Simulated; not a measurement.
## How much do the gradients of AlN with vanadium replacing Al depend on the method?

Cell: a supercell of AlN (wurtzite type, P6_3mc) built from an entry of the Crystallography Open Database (COD), with the ions relaxed around the defect (PBE).

```xyz
48
Lattice="9.3390 0.0000 0.0000 -3.1130 5.3919 0.0000 0.0000 0.0000 9.9620" Properties=species:S:1:pos:R:3 pbc="T T T"
V    -0.0039    1.7964   -0.0677
Al   -0.0006    1.7972    4.9807
Al   -1.5557    4.4939    0.0100
Al   -1.5591    4.4915    4.9716
Al    3.1264    1.7930    0.0042
Al    3.1160    1.7985    4.9745
Al    1.5693    4.5133    0.0010
Al    1.5606    4.4961    4.9758
Al    6.2129    1.8009    0.0045
Al    6.2236    1.7996    4.9746
Al    4.6571    4.4738    0.0023
Al    4.6690    4.4889    4.9757
Al    1.5567    0.9001    2.4935
Al    1.5701    0.8906    7.4506
Al    0.0028    3.5949    2.4921
Al    0.0013    3.6116    7.4517
Al    4.6704    0.8994    2.4907
Al    4.6715    0.9026    7.4673
Al    3.1112    3.5933    2.4889
Al    3.1125    3.5916    7.4681
Al    7.7819    0.8972    2.4917
Al    7.7658    0.8886    7.4520
Al    6.2262    3.5953    2.4890
Al    6.2264    3.5946    7.4676
N    -0.0004    1.7972    1.9417
N    -0.0014    1.7971    6.9043
N    -1.5550    4.4940    1.9068
N    -1.5625    4.4894    6.8673
N     3.1144    1.7960    1.9035
N     3.1177    1.7992    6.8722
N     1.5583    4.4963    1.9012
N     1.5640    4.4985    6.8750
N     6.2255    1.7982    1.9035
N     6.2219    1.8026    6.8723
N     4.6676    4.4904    1.9017
N     4.6692    4.4848    6.8750
N     1.5579    0.8991    4.3994
N     1.6179    0.8670    9.3444
N     0.0024    3.5964    4.3992
N     0.0080    3.6680    9.3456
N     4.6702    0.8992    4.3882
N     4.6748    0.9103    9.3674
N     3.1126    3.5941    4.3875
N     3.1049    3.5821    9.3709
N     7.7806    0.8966    4.3997
N     7.7096    0.8538    9.3456
N     6.2249    3.5945    4.3862
N     6.2284    3.5972    9.3739
```

Sites (sets of like atoms) are named by element and the number of their first atom in this list.

First run. Computed with an electronic-structure code: DFT, PBE, plane waves and PAW, scalar-relativistic, collinear spin, 420 eV cutoff, Γ-centred 3×4×2 k-points, Fermi–Dirac smearing 0.01 eV. Start moments as typed (μB): 2 on each V, none on the rest.

| site | atom | V_zz (10²¹ V/m²) | η | m (μB) |
| --- | --- | --- | --- | --- |
| V | 1 | -0.33 | 0.67 | 1.39 |
| Al3 | 3 | -0.57 | 0.52 | 0.00 |
| Al5 | 5 | 0.48 | 0.58 | 0.00 |
| Al9 | 9 | 0.52 | 0.56 | 0.00 |
| Al13 | 13 | 0.62 | 0.46 | 0.00 |
| Al14 | 14 | 0.63 | 0.36 | 0.00 |
| Al15 | 15 | 0.64 | 0.44 | 0.00 |
| Al16 | 16 | 0.62 | 0.37 | 0.00 |
| Al21 | 21 | 0.64 | 0.42 | 0.00 |
| Al22 | 22 | 0.63 | 0.43 | 0.00 |
| N25 | 25 | 0.067 | 0.54 | 0.00 |
| N38 | 38 | -0.49 | 0.81 | 0.00 |
| N40 | 40 | -0.51 | 0.95 | 0.00 |
| N46 | 46 | 0.44 | 0.95 | 0.00 |

Second run. The same atoms and settings, except that a Hubbard term is added (U = 3.1 eV on V d).

(1) Given the first result, estimate the second.

Results:

(1) 

```
site  atom   V_zz     η  change of V_zz  m (μB)
   V     1  -0.22  0.77           +0.11    1.47
 Al3     3  -0.53  0.78           +0.04    0.00
 Al5     5   0.51  0.43           +0.03    0.00
 Al9     9   0.54  0.41           +0.02    0.00
Al13    13   0.62  0.53            0.00    0.00
Al14    14   0.57  0.43           -0.06    0.00
Al15    15   0.64  0.52            0.00    0.00
Al16    16   0.56  0.44           -0.06    0.00
Al21    21   0.64  0.49            0.00    0.00
Al22    22   0.57  0.51           -0.06    0.00
 N25    25  -0.12  0.23           -0.19   -0.01
 N38    38  -0.70  0.47           -0.21   -0.01
 N40    40  -0.72  0.58           -0.21   -0.01
 N46    46  -0.65  0.65               –   -0.01
```

The largest change of V_zz along a kept axis is on N40, from -0.51 to -0.72. In per cent, |V_zz| changes by -10 to +5 on Al, +42 on N (all sites that start above 0.5). Where |V_zz| stays above 0.1 and the axes keep their order, η moves most on N40, from 0.95 to 0.58. V_zz changes sign on N25 (axis turned by 12°). On N46, N37, N39, N35 (not all in the table) the largest principal value lies along another axis in the second run, so the two V_zz can't be compared directly. The table leaves out 34 of the 48 sites, with |V_zz| up to 0.93; their tensors move by 0.05 at most along any direction. The statements above cover all sites.

The defect repeats with the cell of 48 atoms, so it feels its images: sites between two images don't show the values beside a lone defect, and zeros or small values of η there can come from the images' arrangement. Al and N carry a gradient in the pure host already, so the values there aren't the defect's effect alone.
For the first run: With a gap of 0.9 eV on this mesh, small gradients can still move by 0.1 × 10²¹ V/m² or more as the k-mesh gets denser. The cell keeps the host's lattice, where the PBE pressure is 5 GPa.
For the second run: The cell keeps the host's lattice, where the PBE+U pressure is 5 GPa.

Of two timed runs behind this (inputs of 48 atoms), the shorter needed 90 s of wall time and the longer 3.5 min, on 4 threads of Intel Xeon 6975P-C (Granite Rapids). Launch command: `dft run input.yaml --threads 4 --pin off --max-ram 8192MiB --backend cpu --events-out ev --progress --plain --runs-dir out`. The machines were shared, and the program was a development build.
